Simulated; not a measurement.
## Straining TiAu

Method: DFT r2SCAN, scalar-relativistic, plane waves, PAW. (500 eV cutoff, 16×16×16 k-mesh, Gaussian smearing of 0.10 eV, no spin polarisation)

Reference structure (relaxed):

```xyz
2
Lattice="3.2419 0.0000 0.0000 0.0000 3.2419 0.0000 0.0000 0.0000 3.2419" Properties=species:S:1:pos:R:3 pbc="T T T"
Ti    1.6209    1.6209    1.6209
Au    0.0000    0.0000    0.0000
```

Deformation: c alone is stretched, the rest of the cell is held and the atoms relax, all within the symmetry that the strain leaves. Energies are extrapolated to zero smearing. Stress is positive in compression, on the Cartesian axes of the cell above.

Spin–orbit coupling is left out, which can shift energies with elements as heavy as these.

Strains computed: -6.0, -4.0, -2.0, +2.0, +4.0, +6.0 %.

**Question.** At which strain does the energy stand 3.0 meV/atom over the relaxed crystal with σxx = -3.17, σyy = -3.17, σzz = -2.67 GPa?

**Answer.** +2.0 %.

Time and hardware: 7 of the runs behind this (r2SCAN single point; inputs of 2 atoms) took 13 to 36 s of wall time each (median 28 s), on one thread of Arm Neoverse V1 or Arm Neoverse V2. The hosts were shared, and the program was a development build.
